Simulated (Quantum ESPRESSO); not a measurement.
# MoS2 in Quantum ESPRESSO: the effect of Hubbard term

MoS2:

```xyz
3
Lattice="1.5815 0.9131 6.1233 -1.5815 0.9131 6.1233 0.0000 -1.8262 6.1233" Properties=species:S:1:pos:R:3 pbc="T T T"
Mo    0.0000    0.0000    0.0000
S     0.0000    0.0000   13.7481
S     0.0000    0.0000   10.7446
```

Measurements of this composition are mostly on another form, of space group No. 194.

Alike in all runs:

| Quantity | Value |
| --- | --- |
| Program | Quantum ESPRESSO 7.5 |
| Task | single point |
| Functional | PBE |
| Potentials or basis | GBRV 1.5 PBE |
| Cutoff | 612 eV |
| Density cutoff | 4898 eV |
| k mesh | 7 × 7 × 7 |
| Occupations | gaussian, width 0.05 eV |
| Spin | collinear spin, ferromagnetic start |
| Starting moments | [2.0, 0.0, 0.0] μB |
| Hubbard projectors | ortho-atomic |
| Double | 5 |
| Start of the occupations | atomic |
| Moments locked | none |
| Magnetic state asked for | fm |
| Formal shell electrons | 1 d2 |

```csv
Hubbard term,gap on the mesh (eV),pressure (GPa),largest force (eV/Å)
none,0.94,8.9,1.27
Mo d U = 1 eV,0.94,8.9,1.27
Mo d U = 2 eV,0.92,9.0,1.27
Mo d U = 3 eV,0.91,9.0,1.27
Mo d U = 4 eV,0.89,9.1,1.28
Mo d U = 6 eV,?,?,?
Mo d U = 8 eV,none,32.0,2.71
```

What does the run with Hubbard term Mo d U = 6 eV give?

gap on the mesh none; pressure 28.3 GPa; largest force 2.29 eV/Å.

Worked out: A parabola through the other rows of the pressure, of slope 5.26 GPa per eV there, gives 18.7 GPa, against the run's 28.3. A parabola through the other rows of the largest force, of slope 0.329 eV/Å per eV there, gives 1.88 eV/Å, against the run's 2.29.

Caveats: forces of over 1 eV/Å show positions far from the minimum, so gaps and moduli don't describe the material at rest; an odd mesh through Γ misses points on the zone boundary, where band edges often lie (some runs); the pressure on the cell as given is tens of GPa (some runs).

A gap of «none» marks a metal or a gap under the smearing width.

Wall-clock times with 3 atoms in the input: PBE single point, 82 s; PBE+U single point (6 runs), 77 to 91 s each. They ran on 2 MPI ranks of Intel Xeon Platinum 8488C (Sapphire Rapids). Each time covers all that its run computed. The hosts were shared, so the times are rough.
